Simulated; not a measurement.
NbRu, 2 atoms in the cell. Symmetry: P4/mmm, No. 123, tetragonal system. The conventional cell has a = 3.000 Å, b = 3.000 Å, c = 3.380 Å, α = 90.00°, β = 90.00°, γ = 90.00°. Ru (site symmetry 4/mmm) is surrounded by 8 Nb at 2.71 Å and 4 Ru at 3.00 Å. Nb (site symmetry 4/mmm) has 8 Ru at 2.71 Å and 4 Nb at 3.00 Å as nearest neighbours. 

```yaml
Program: an electronic-structure code
Task: elastic constants
Functional: PBEsol
Potentials_or_basis: built-in PAW
Cutoff: "420 eV (not typed: the program's choice for these potentials)"
k_mesh: 7 × 7 × 6
Occupations: fermi-dirac, width 0.05 eV
Spin: no spin polarisation
Atoms_under_strain: relaxed
```

Potentials or basis: built-in PAW.

Launch:

```sh
$ dft run input.yaml --threads 2 --pin off --max-ram 5632MiB --backend cpu --events-out ev --progress --plain --runs-dir out
```

Hardware: 2 threads of Intel(R) Xeon(R) Processor @ 2.50GHz (Skylake/Cascade Lake) (shared host).

Question: Estimate the wall time of this run.

Answer: Wall time 19 s on 2 threads of Intel(R) Xeon(R) Processor @ 2.50GHz (Skylake/Cascade Lake) (shared host), peak memory 0.38 GiB. Counts: scf iterations 61, plane waves 595, k points 40, bands 19.
